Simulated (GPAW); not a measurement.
Here is a GPAW 26.7.0 calculation.

Contents of run.py:

```python
from ase.calculators.mixing import SumCalculator
from ase.filters import FrechetCellFilter
from ase.io import read, write
from ase.optimize import FIRE
from dftd3.ase import DFTD3
from gpaw import GPAW, PW

atoms = read('Pb.xyz')

calc = GPAW(mode=PW(600),
            xc='RPBE',
            kpts={'size': (9, 9, 9), 'gamma': True},
            occupations={'name': 'fermi-dirac', 'width': 0.05},
            nbands=14,
            convergence={'density': 1e-05, 'forces': 0.0001},
            maxiter=150,
            txt='gpaw.txt')
atoms.calc = SumCalculator([calc, DFTD3(method='rpbe', damping='d3bj')])
opt = FIRE(FrechetCellFilter(atoms), trajectory='relax.traj', logfile='-')
done = opt.run(fmax=0.05, steps=40)
calc.write('gs.gpw')
write('result.traj', atoms)
print('Converged:', done)
print('Cell:', atoms.cell.cellpar().round(4))
print('Volume:', round(atoms.get_volume(), 4))
print(atoms.get_scaled_positions().round(5))
```

Contents of Pb.xyz:

```xyz
1
Lattice="0.0000000000 2.4750200000 2.4750200000 2.4750200000 0.0000000000 2.4750200000 2.4750200000 2.4750200000 0.0000000000" Properties=species:S:1:pos:R:3 pbc="T T T"
Pb     0.0000000000      0.0000000000      0.0000000000
```

Potentials or basis: the program's PAW data sets (release 1.2.1) made for this functional, pw.

Launch:

```bash
$ OMP_NUM_THREADS=1 python run.py
```

Problem. What does it give for the space group after relaxing (to 0.05 Å)?

Solution. Fm-3m (No. 225).

Problem. Predict the band gap on the k mesh.

Solution. None (metal or under the smearing width).

Problem. Predict the relaxed cell.

Solution. a = 3.184 Å, b = 3.184 Å, c = 3.184 Å, α = 60.00°, β = 60.00°, γ = 60.00°.

The path:
```tsv
step	energy change (eV)	largest force (eV/Å)	pressure (GPa)	volume (Å³)
1	0.0000	0.0000	-17.03	30.32
2	-0.2770	0.0000	-14.38	27.53
3	-0.5333	0.0000	-2.12	23.21
4	-0.2666	0.0000	29.51	19.38
5	-0.3528	0.0000	23.15	19.91
6	-0.4637	0.0000	13.29	20.89
7	-0.5302	0.0000	3.39	22.22
8	-0.5229	0.0000	-4.41	23.70
9	-0.5238	0.0000	-4.29	23.68
10	-0.5252	0.0000	-4.04	23.62
11	-0.5273	0.0000	-3.67	23.54
12	-0.5295	0.0000	-3.18	23.43
13	-0.5318	0.0000	-2.59	23.30
14	-0.5338	0.0000	-1.90	23.16
15	-0.5353	0.0000	-1.13	23.01
16	-0.5361	0.0000	-0.20	22.83
```

Caveat: the real-space grid changes only in steps as the cell moves; the volume moved by over 15 % at a fixed basis, so the end points are rough; the volume moved by -25 % from the deposited cell, more than functionals usually miss; pairwise dispersion overbinds metals, which lowers pressure and volume. Spin-orbit coupling is left out, which matters for the levels of Pb.

The cell as given is a measured one (30.32 Å³/atom); RPBE+D3(BJ) puts the equilibrium volume -24.7 % from it, thermal expansion not counted.

Time and hardware: the RPBE+D3(BJ) cell relaxation behind this took 1.9 min on one thread of Arm Neoverse V1. The host was shared with other jobs, which can slow a run.
